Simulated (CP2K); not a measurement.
**SnS under changes of volume**

One of the cells (34.810 Å³/atom); the others are scaled copies at fixed shape and fractional positions:

```
Sn S
1.0
     4.61761    0.00000    0.00000
     2.30880    3.99897    0.00000
     2.30880    1.33299    3.77026
Sn S
1 1
Direct
  0.00000 0.00000 0.00000
  0.25000 0.25000 0.25000
```

Measurements of this composition are mostly on another form, of space group No. 62.

| Item | Value |
| --- | --- |
| Program | CP2K 2026.2 |
| Functional | PBE |
| Potentials or basis | POTENTIAL_UZH Sn GTH-PBE-q4, S GTH-PBE-q6; TZVP-MOLOPT-PBE-GTH basis |
| Density cutoff | 6123 eV |
| k mesh | 7 × 7 × 7 |
| Occupations | fermi-dirac, width 0.05 eV |
| Spin | no spin polarisation |

```tsv
volume (Å³/atom)	energy over the lowest point (meV/atom)	pressure (GPa)	gap on the mesh (eV)
32.722	25.16	3.1	0.18
33.418	13.47	2.2	0.25
34.114	?	?	?
34.810	1.19	0.6	0.38
35.506	0.00	-0.1	0.44
36.203	1.73	-0.7	0.49
36.899	6.09	-1.3	0.54
```

Task: What does the run at 34.114 Å³/atom give?

Result: Energy over the lowest point 5.57 meV/atom; pressure 1.4 GPa; gap on the mesh 0.31 eV.

Worked out: A Birch-Murnaghan fit of order 3 (a polynomial in V^(-2/3)) to the other rows has its minimum at 35.43 Å³/atom with B0 = V·E''(V) = 34 GPa and B' = 3.6. It gives 5.59 meV/atom at 34.114 Å³/atom, against the run's 5.57, and -dE/dV = 1.4 GPa, against 1.4. A straight line through the other rows of the gap, of slope 3.01 eV per unit of ln V, gives 0.31 eV, against the run's 0.31.

Energies are extrapolated to zero smearing.

Caveats: spin-orbit coupling is left out, which moves the levels of the heavy elements; an odd mesh through Γ misses points on the zone boundary, where band edges often lie; the basis of atomic orbitals isn't converged, which shifts pressures, moduli and gaps.

Time and hardware: 7 timed runs behind this (PBE single point; inputs of 2 atoms) took 9.7 to 14 s of wall time each (median 10 s), on one thread of AMD EPYC 7R13 (Zen 3). Launch command: `OMP_NUM_THREADS=1 cp2k.psmp -i sns_eos.inp -o sns_eos.out`. The hosts were shared with other jobs.
